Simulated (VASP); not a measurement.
**CsH: relaxation of cell and atoms with PBE+D3(BJ)**

Crystal: CsH.

```xyz
2
Lattice="0.0000 3.2165 3.2165 3.2165 0.0000 3.2165 3.2165 3.2165 0.0000" Properties=species:S:1:pos:R:3 pbc="T T T"
Cs    0.0000    0.0000    0.0000
H     3.2165    3.2165    3.2165
```

| Item | Value |
| --- | --- |
| Program | VASP 6.6.1 |
| Task | relaxation of cell and atoms |
| Functional | PBE |
| Dispersion | D3(BJ) |
| Potentials or basis | VASP PAW PBE potentials, release 64 (Cs_sv, H) |
| Cutoff | 600 eV |
| k mesh | 8 × 8 × 8 |
| Occupations | gaussian, width 0.02 eV |
| Spin | no spin polarisation |
| Dipole correction | no |
| Further INCAR settings | ALGO = Fast; EDIFF = 1e-07; IBRION = 2; EDIFFG = -0.005; NSW = 70; ISIF = 3 |

```
Relaxed volume                         : 31.70 Å³/atom
Relaxed cell                           : a = 4.476 Å, b = 4.476 Å, c = 4.476 Å, α = 60.00°, β = 60.00°, γ = 60.00°
Space group after relaxing (to 0.05 Å) : Fm-3m (No. 225)
Energy gained by relaxing              : 2.3 meV/atom
Ionic steps                            : 4
Pressure after relaxing                : 0.0 GPa
Band gap on the k mesh                 : 2.29 eV, direct
Dispersion energy per atom             : -0.111 eV
```

The path:
```tsv
step	energy change (eV)	largest force (eV/Å)	pressure (GPa)	volume (Å³)
1	0.0000	0.0000	-0.45	66.56
2	-0.0022	0.0000	-0.33	65.67
3	-0.0046	0.0000	0.03	63.21
4	-0.0046	0.0000	0.00	63.40
```

Final structure:
```yaml
crystal:
  lattice:
    - [0.00000, 3.16483, 3.16483]
    - [3.16483, 0.00000, 3.16483]
    - [3.16483, 3.16483, 0.00000]
  atoms:
    - { symbol: Cs, position: [0.00000, 0.00000, 0.00000] }
    - { symbol: H, position: [0.50000, 0.50000, 0.50000] }
```

Levels at points of the mesh, in eV from the valence-band top:
```csv
k point,band 2,band 3,band 4,band 5,band 6,band 7,band 8,band 9
"(0.00, 0.00, 0.00)",-7.88,-7.88,-7.88,-1.75,5.23,5.23,5.23,5.96
"(0.50, 0.00, 0.00)",-8.76,-7.98,-7.98,0.00,2.29,4.77,4.77,7.50
"(0.50, 0.50, 0.00)",-8.63,-8.17,-8.17,-1.21,3.15,5.79,8.08,8.48
```

Run time: 29 s on 1 thread of Intel(R) Xeon(R) 6975P-C (Granite Rapids) (shared host), peak memory 0.22 GiB.

Caveat: spin-orbit coupling is left out, which moves the levels of the heavy elements. A k mesh can miss the band edges.
